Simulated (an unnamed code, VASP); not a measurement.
## Two plane-wave programs on In2Se3

The input INCAR:

```
SYSTEM = In2Se3
ALGO = Normal ; EDIFF = 1E-6
ENCUT = 520 ; GGA = PS
ISIF = 2 ; ISMEAR = 0
LASPH = .TRUE. ; LCHARG = .FALSE.
LREAL = .FALSE. ; LWAVE = .FALSE.
NBANDS = 30 ; NELM = 100
PREC = Accurate ; SIGMA = 0.1
```

File KPOINTS:

```
k-points
0
G
  6 6 2
  0 0 0
```

Contents of POSCAR:

```
In2Se3
1.0
    3.9754087609      0.0000000000      0.0000000000
    1.9860987340      3.4440312671      0.0000000000
    0.0164400351      0.0283337680      9.8640783640
In Se
2 3
Direct
    0.3331519400      0.3341687700      0.8103707000
    0.6668480600      0.6658312300      0.1896293000
    0.0000000000      0.0000000000      0.0000000000
    0.3334388000      0.3311843100      0.3236547200
    0.6665612000      0.6688156900      0.6763452800
```

Input for the unnamed code:

```yaml
crystal:
  lattice:
    - [3.9754087609, 0.0, 0.0]
    - [1.986098734, 3.4440312671, 0.0]
    - [0.0164400351, 0.028333768, 9.864078364]
  atoms:
    - { symbol: In, position: [0.33315194, 0.33416877, 0.8103707] }
    - { symbol: In, position: [0.66684806, 0.66583123, 0.1896293] }
    - { symbol: Se, position: [0.0, 0.0, 0.0] }
    - { symbol: Se, position: [0.3334388, 0.33118431, 0.32365472] }
    - { symbol: Se, position: [0.6665612, 0.66881569, 0.67634528] }
basis:
  ecutwfc: 420
kpoints:
  mp_grid: { grid: [6, 6, 2] }
hamiltonian:
  xc: pbesol
scf:
  occupations: { method: gaussian, width: 0.1 }
output:
  forces: true
  stress: true
  eigenvalues: true
```

The cell comes from a database or a generator and needn't be the stable form of this composition.

Alike in both runs: task single point; functional PBEsol; k mesh 6 × 6 × 2; occupations gaussian, width 0.1 eV; no spin polarisation.

|  | VASP | unnamed code |
| --- | --- | --- |
| version | VASP 6.6.1 | unnamed code |
| potentials or method | VASP PAW PBE potentials, release 64 (In_d, Se) | scalar-relativistic, plane waves, PAW |
| plane-wave cutoff (eV) | 520 | 420 |
| valence electrons in the cell | 44 | 74 |

VASP gave:

* gap on the k mesh at the Fermi level (eV): 0.14
* least direct gap on the mesh (eV): 0.51
* pressure (GPa): -0.9
* largest component of the traceless stress (GPa): 0.07
* rms of the force components (eV/Å): 0.050

**Question.** What did the unnamed code give for the same quantities?

**Answer.** gap on the k mesh at the Fermi level (eV): 0.15; least direct gap on the mesh (eV): 0.52; pressure (GPa): -1.0; largest component of the traceless stress (GPa): 0.09; rms of the force components (eV/Å): 0.050.

Atom by atom the forces differ by 0.005 eV/Å (rms over components). The functional is the same, so the differences come from potentials, cutoffs and numerics. The two sets of potentials don't hold the same shells in valence.

Caveats: the PAW data sets were made with another functional, which shifts forces and pressure a little (VASP); spin-orbit coupling is left out, which moves the levels of the heavy elements.

Run times:

- unnamed code: 6.8 s of wall time on 4 threads of an Intel Xeon at 2.5 GHz (Skylake/Cascade Lake), started by `dft run input.yaml --threads 4 --pin off --max-ram 12288MiB --backend cpu --events-out ev --progress --plain --runs-dir out`.

Each time is that of a single run on a host shared with other jobs, which can slow it. A time includes anything else that the run computed. The unnamed code was a development build. These times show the scale of the cost.
